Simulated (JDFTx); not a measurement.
# TiPd (Pm-3m) in JDFTx: notebook

Runs on TiPd. Level: r2SCAN. Tasks: equation of state.

All numbers are computed with JDFTx 1.7.0 (patched build); they aren't measurements. Logs are shortened: lines on timing, memory, paths and dates and some standing lists are left out, and cuts for length are marked. The log counts tension as positive stress, the text compression.

### Step 1. The crystal as given

Symmetry: Pm-3m, No. 221, cubic system. The conventional cell has a = 3.180 Å, b = 3.180 Å, c = 3.180 Å, α = 90.00°, β = 90.00°, γ = 90.00°. Pd (site symmetry m-3m) has 8 Ti at 2.75 Å as nearest neighbours. Ti (site symmetry m-3m) is surrounded by 8 Pd at 2.75 Å.

### Step 2. Equation of state, r2SCAN, 15.11 Å³/atom (volume scaled by 0.94)

The input, TiPd.in:

```
lattice Cubic 5.8866552858
coords-type Lattice
ion Pd     0.0000000000     0.0000000000     0.0000000000 1
ion Ti     0.5000000000     0.5000000000     0.5000000000 1

ion-species pseudo/Pd.upf
ion-species pseudo/Ti.upf
elec-cutoff 40 320
elec-ex-corr mgga-x-r2scan mgga-c-r2scan
kpoint-folding 6 6 6
elec-smearing Fermi 0.0018374661
elec-n-bands 22
electronic-SCF nIterations 100 energyDiffThreshold 1e-09
electronic-minimize nIterations 30 energyDiffThreshold 1e-7
forces-output-coords Cartesian

dump-name run.$VAR
dump End Ecomponents EigStats BandEigs Kpoints Forces Stress
```

Potentials or basis: SG15-PBE-1.2 with smoothed tails.

On the command line:

```
jdftx -c 1 -i TiPd.in -o TiPd.out
```

Log:

```text
*************** JDFTx 1.7.0 (patched build) ***************

Input parsed successfully to the following command list (including defaults):
[... the input with its defaults ...]

---------- Setting up symmetries ----------

Found 48 point-group symmetries of the bravais lattice
Found 48 space-group symmetries with basis
Applied RMS atom displacement 0 bohrs to make symmetries exact.

---------- Initializing the Grid ----------
R =
[      5.88666            0            0  ]
[            0      5.88666            0  ]
[            0            0      5.88666  ]
unit cell volume = 203.989
G =
[    1.06736          0          0  ]
[          0    1.06736          0  ]
[          0          0    1.06736  ]
Minimum fftbox size, Smin = [  48  48  48  ]
Chosen fftbox size, S = [  48  48  48  ]

---------- Initializing tighter grid for wavefunction operations ----------
R =
[      5.88666            0            0  ]
[            0      5.88666            0  ]
[            0            0      5.88666  ]
unit cell volume = 203.989
G =
[    1.06736          0          0  ]
[          0    1.06736          0  ]
[          0          0    1.06736  ]
Minimum fftbox size, Smin = [  36  36  36  ]
Chosen fftbox size, S = [  36  36  36  ]

---------- Exchange Correlation functional ----------
Initialized LibXC exchange functional 'Re-regularized SCAN exchange by Furness et al'
Initialized LibXC correlation functional 'Re-regularized SCAN correlation by Furness et al'

---------- Setting up pseudopotentials ----------
Width of ionic core gaussian charges (only for fluid interactions / plotting) set to 0

Reading pseudopotential file 'pseudo/Pd.upf':
  'Pd' pseudopotential, 'PBE' functional
  Generated using ONCVPSP code by D. R. Hamann
  18 valence electrons, 0 orbitals, 6 projectors, 602 radial grid points, with lMax = 2
  Core radius for overlap checks: 2.03 bohrs.

Reading pseudopotential file 'pseudo/Ti.upf':
  'Ti' pseudopotential, 'PBE' functional
  Generated using ONCVPSP code by D. R. Hamann
  12 valence electrons, 0 orbitals, 6 projectors, 602 radial grid points, with lMax = 2
  Core radius for overlap checks: 2.07 bohrs.

Initialized 2 species with 2 total atoms.

Folded 1 k-points by 6x6x6 to 216 k-points.

---------- Setting up k-points, bands, fillings ----------
Reduced to 20 k-points under symmetry.
Computing the number of bands and number of electrons
Calculating initial fillings.
nElectrons:  30.000000   nBands: 22   nStates: 20

----- Setting up reduced wavefunction bases (one per k-point) -----
average nbasis = 2463.856 , ideal nbasis = 2464.846

---------- Setting up ewald sum ----------
Optimum gaussian width for ewald sums = 2.092218 bohr.
Real space sum over 1331 unit cells with max indices [  5  5  5  ]
Reciprocal space sum over 2197 terms with max indices [  6  6  6  ]

---------- Allocating electronic variables ----------
Initializing wave functions:  (No orbitals for LCAO)  bandwidth-limited random numbers

Setting the auxilliary hamiltonian equal to the subspace hamiltonian.

-------- Electronic minimization -----------
Will mix electronic and kinetic density at each iteration.
	FillingsUpdate:  mu: +1.615654800  nElectrons: 30.000000
	FillingsUpdate:  mu: +0.271735718  nElectrons: 30.000000
SCF: Cycle:  0   F: -175.897133324964841   dF: -5.274e+01   |Residual|: 1.518e+01   |deigs|: 2.622e+00
	FillingsUpdate:  mu: +0.211123909  nElectrons: 30.000000
SCF: Cycle:  1   F: -175.716883248337723   dF: +1.803e-01   |Residual|: 1.526e+01   |deigs|: 8.886e-01
	FillingsUpdate:  mu: +0.448278238  nElectrons: 30.000000
SCF: Cycle:  2   F: -179.719913868587895   dF: -4.003e+00   |Residual|: 9.028e+00   |deigs|: 6.795e-01
	FillingsUpdate:  mu: +0.921578237  nElectrons: 30.000000
SCF: Cycle:  3   F: -177.487432493025636   dF: +2.232e+00   |Residual|: 1.067e+01   |deigs|: 1.022e+00
	FillingsUpdate:  mu: +0.857804144  nElectrons: 30.000000
SCF: Cycle:  4   F: -180.814253758243524   dF: -3.327e+00   |Residual|: 8.657e+00   |deigs|: 1.128e-01
	FillingsUpdate:  mu: +0.720952302  nElectrons: 30.000000
SCF: Cycle:  5   F: -184.278277557949963   dF: -3.464e+00   |Residual|: 2.765e+00   |deigs|: 2.266e-01
	FillingsUpdate:  mu: +0.732442188  nElectrons: 30.000000
SCF: Cycle:  6   F: -184.134752374716442   dF: +1.435e-01   |Residual|: 3.080e+00   |deigs|: 5.654e-02
	FillingsUpdate:  mu: +0.638623218  nElectrons: 30.000000
SCF: Cycle:  7   F: -184.256411385722345   dF: -1.217e-01   |Residual|: 1.727e+00   |deigs|: 1.665e-01
	FillingsUpdate:  mu: +0.673252559  nElectrons: 30.000000
SCF: Cycle:  8   F: -184.389949135291175   dF: -1.335e-01   |Residual|: 6.216e-01   |deigs|: 5.635e-02
	FillingsUpdate:  mu: +0.679366156  nElectrons: 30.000000
SCF: Cycle:  9   F: -184.393366040545231   dF: -3.417e-03   |Residual|: 4.848e-01   |deigs|: 7.708e-03
	FillingsUpdate:  mu: +0.695862230  nElectrons: 30.000000
SCF: Cycle: 10   F: -184.415508676059630   dF: -2.214e-02   |Residual|: 5.476e-01   |deigs|: 4.069e-02
	FillingsUpdate:  mu: +0.694563221  nElectrons: 30.000000
SCF: Cycle: 11   F: -184.417227392977082   dF: -1.719e-03   |Residual|: 5.056e-01   |deigs|: 2.052e-03
	FillingsUpdate:  mu: +0.685355467  nElectrons: 30.000000
SCF: Cycle: 12   F: -184.431652788353375   dF: -1.443e-02   |Residual|: 2.667e-02   |deigs|: 1.784e-02
	FillingsUpdate:  mu: +0.682479907  nElectrons: 30.000000
SCF: Cycle: 13   F: -184.431109849228790   dF: +5.429e-04   |Residual|: 1.296e-01   |deigs|: 4.231e-03
	FillingsUpdate:  mu: +0.684860862  nElectrons: 30.000000
SCF: Cycle: 14   F: -184.431612291992082   dF: -5.024e-04   |Residual|: 3.710e-02   |deigs|: 3.571e-03
	FillingsUpdate:  mu: +0.686097108  nElectrons: 30.000000
SCF: Cycle: 15   F: -184.431672338623628   dF: -6.005e-05   |Residual|: 8.497e-03   |deigs|: 1.781e-03
	FillingsUpdate:  mu: +0.686144715  nElectrons: 30.000000
SCF: Cycle: 16   F: -184.431672718864235   dF: -3.802e-07   |Residual|: 7.569e-03   |deigs|: 5.481e-05
	FillingsUpdate:  mu: +0.686082126  nElectrons: 30.000000
SCF: Cycle: 17   F: -184.431673309259168   dF: -5.904e-07   |Residual|: 4.827e-03   |deigs|: 9.870e-05
	FillingsUpdate:  mu: +0.685985425  nElectrons: 30.000000
SCF: Cycle: 18   F: -184.431674204120213   dF: -8.949e-07   |Residual|: 9.177e-04   |deigs|: 1.939e-04
	FillingsUpdate:  mu: +0.686005660  nElectrons: 30.000000
SCF: Cycle: 19   F: -184.431674304775044   dF: -1.007e-07   |Residual|: 7.664e-04   |deigs|: 3.806e-05
	FillingsUpdate:  mu: +0.686020585  nElectrons: 30.000000
SCF: Cycle: 20   F: -184.431674310153568   dF: -5.379e-09   |Residual|: 3.047e-04   |deigs|: 2.499e-05
	FillingsUpdate:  mu: +0.686012681  nElectrons: 30.000000
SCF: Cycle: 21   F: -184.431674314781503   dF: -4.628e-09   |Residual|: 4.065e-05   |deigs|: 1.183e-05
	FillingsUpdate:  mu: +0.686011286  nElectrons: 30.000000
SCF: Cycle: 22   F: -184.431674315130010   dF: -3.485e-10   |Residual|: 3.990e-05   |deigs|: 2.088e-06
	FillingsUpdate:  mu: +0.686011622  nElectrons: 30.000000
SCF: Cycle: 23   F: -184.431674315286557   dF: -1.565e-10   |Residual|: 2.232e-05   |deigs|: 6.139e-07
SCF: Converged (|Delta E|<1.000000e-09 for 2 iters).

Setting wave functions to eigenvectors of Hamiltonian

# Stress tensor in Cartesian coordinates [Eh/a0^3]:
[ -0.000194199            0            0  ]
[            0 -0.000194199            0  ]
[            0            0 -0.000194199  ]

# Ionic positions in lattice coordinates:
ion Pd   0.000000000000000   0.000000000000000   0.000000000000000 1
ion Ti   0.500000000000000   0.500000000000000   0.500000000000000 1

# Forces in Cartesian coordinates:
force Pd  -0.000000000000000  -0.000000000000000   0.000000000000000 1
force Ti  -0.000000000000000   0.000000000000000  -0.000000000000000 1

# Energy components:
   Eewald =     -142.2107697972232643
       EH =       37.6172892925539486
     Eloc =     -122.0338718541903660
      Enl =       -2.5626666301961980
      Exc =      -19.6095561957688673
       KE =       64.3691006887299864
-------------------------------------
     Etot =     -184.4304744960947744
       TS =        0.0011998191917892
-------------------------------------
        F =     -184.4316743152865570

IonicMinimize: Iter:   0  F: -184.431674315286557  |grad|_K:  6.479e-47
IonicMinimize: Converged (|grad|_K<1.000000e-04).

Dumping 'run.eigStats' ...
	eMin: -2.563195 at state 0 ( [ +0.000000 +0.000000 +0.000000 ] spin 0 )
	HOMO: +0.685718 at state 5 ( [ +0.000000 +0.166667 +0.333333 ] spin 0 )
	mu  : +0.686012
	LUMO: +0.686089 at state 13 ( [ +0.166667 +0.333333 +0.333333 ] spin 0 )
	eMax: +1.264821 at state 3 ( [ +0.000000 +0.000000 +0.500000 ] spin 0 )
	HOMO-LUMO gap: +0.000372
	Optical gap  : +0.021318 at state 7 ( [ +0.000000 +0.333333 +0.333333 ] spin 0 )
Done!
```

It took 86 s on 1 thread of Intel Xeon 6975P-C (Granite Rapids), shared host; peak memory 0.11 GiB.

Results:

| Item | Value |
| --- | --- |
| Free energy | -5018.6415 eV |
| Pressure | 5.7 GPa |
| Band gap on the k mesh | none (metal or under the smearing width) |

Caveat: the potentials were made for another functional, which shifts forces and pressure.

### Step 3. Equation of state, r2SCAN, 15.44 Å³/atom (volume scaled by 0.96)

TiPd.in, as its differences from that of step 2:

```diff
@@ -1,2 +1,2 @@
-lattice Cubic 5.8866552858
+lattice Cubic 5.9281119706
 coords-type Lattice
```

Potentials or basis: SG15-PBE-1.2 with smoothed tails.

On the command line:

```
jdftx -c 1 -i TiPd.in -o TiPd.out
```

It took 93 s on 1 thread of Intel Xeon 6975P-C (Granite Rapids), shared host; peak memory 0.12 GiB.

It converged, with:

| Property | Result |
| --- | --- |
| Free energy | -5018.6568 eV |
| Pressure | 1.8 GPa |
| Band gap on the k mesh | none (metal or under the smearing width) |

Caveat: the potentials were made for another functional, which shifts forces and pressure.

### Step 4. Equation of state, r2SCAN, 15.76 Å³/atom (volume scaled by 0.98)

TiPd.in, as its differences from that of step 3:

```diff
@@ -1,2 +1,2 @@
-lattice Cubic 5.9281119706
+lattice Cubic 5.9689967934
 coords-type Lattice
```

On the command line:

```
jdftx -c 1 -i TiPd.in -o TiPd.out
```

It took 2.4 min on 1 thread of Intel Xeon 6975P-C (Granite Rapids), shared host; peak memory 0.14 GiB.

Results (log left out):

* Free energy: -5018.6573 eV
* Pressure: -1.7 GPa
* Band gap on the k mesh: none (metal or under the smearing width)

Caveat: the potentials were made for another functional, which shifts forces and pressure.

### Step 5. Equation of state, r2SCAN, 16.08 Å³/atom

TiPd.in, as its differences from that of step 4:

```diff
@@ -1,2 +1,2 @@
-lattice Cubic 5.9689967934
+lattice Cubic 6.0093290763
 coords-type Lattice
```

On the command line:

```
jdftx -c 1 -i TiPd.in -o TiPd.out
```

Wall time 1.8 min (1 thread of Intel Xeon 6975P-C (Granite Rapids), shared host); peak memory 0.15 GiB.

It converged, with:

```
Free energy            : -5018.6445 eV
Pressure               : -4.8 GPa
Band gap on the k mesh : none (metal or under the smearing width)
```

Caveat: the potentials were made for another functional, which shifts forces and pressure.

### Step 6. Equation of state, r2SCAN, 16.40 Å³/atom (volume scaled by 1.02)

TiPd.in, as its differences from that of step 5:

```diff
@@ -1,2 +1,2 @@
-lattice Cubic 6.0093290763
+lattice Cubic 6.0491271174
 coords-type Lattice
```

Potentials or basis: SG15-PBE-1.2 with smoothed tails.

On the command line:

```
jdftx -c 1 -i TiPd.in -o TiPd.out
```

Wall time 95 s (1 thread of Intel Xeon 6975P-C (Granite Rapids), shared host); peak memory 0.14 GiB.

It converged, with:

| Property | Result |
| --- | --- |
| Free energy | -5018.6199 eV |
| Pressure | -7.6 GPa |
| Band gap on the k mesh | none (metal or under the smearing width) |

Caveat: the potentials were made for another functional, which shifts forces and pressure.

### Step 7. Equation of state, r2SCAN, 16.72 Å³/atom (volume scaled by 1.04)

TiPd.in, as its differences from that of step 6:

```diff
@@ -1,2 +1,2 @@
-lattice Cubic 6.0491271174
+lattice Cubic 6.0884082642
 coords-type Lattice
```

On the command line:

```
jdftx -c 1 -i TiPd.in -o TiPd.out
```

It took 94 s on 1 thread of Intel Xeon 6975P-C (Granite Rapids), shared host; peak memory 0.14 GiB.

It converged, with:

```yaml
Free_energy: -5018.5846 eV
Pressure: -10.1 GPa
Band_gap_on_the_k_mesh: none (metal or under the smearing width)
```

Caveat: the potentials were made for another functional, which shifts forces and pressure.

### Step 8. Equation of state, r2SCAN, 17.04 Å³/atom (volume scaled by 1.06)

TiPd.in, as its differences from that of step 7:

```diff
@@ -1,2 +1,2 @@
-lattice Cubic 6.0884082642
+lattice Cubic 6.1271889804
 coords-type Lattice
```

On the command line:

```
jdftx -c 1 -i TiPd.in -o TiPd.out
```

Wall time 2.2 min (1 thread of Intel Xeon 6975P-C (Granite Rapids), shared host); peak memory 0.15 GiB.

It converged, with:

```
Free energy            : -5018.5400 eV
Pressure               : -12.3 GPa
Band gap on the k mesh : none (metal or under the smearing width)
```

Caveat: the potentials were made for another functional, which shifts forces and pressure.

### Step 9. Equation of state, r2SCAN

Potentials or basis: SG15-PBE-1.2 with smoothed tails.

No new run: the results of the series are fitted here.

What came out:

```
Equilibrium volume                      : 15.61 Å³/atom
Bulk modulus                            : 169 GPa
Pressure derivative of the bulk modulus : 4.5
```

Energy against volume, from the lowest point:
| volume (Å³/atom) | energy (meV/atom) |
| --- | --- |
| 15.114 | 7.90 |
| 15.436 | 0.27 |
| 15.757 | 0.00 |
| 16.079 | 6.41 |
| 16.400 | 18.74 |
| 16.722 | 36.36 |
| 17.043 | 58.68 |

Caveat: the potentials were made for another functional, which shifts forces and pressure.
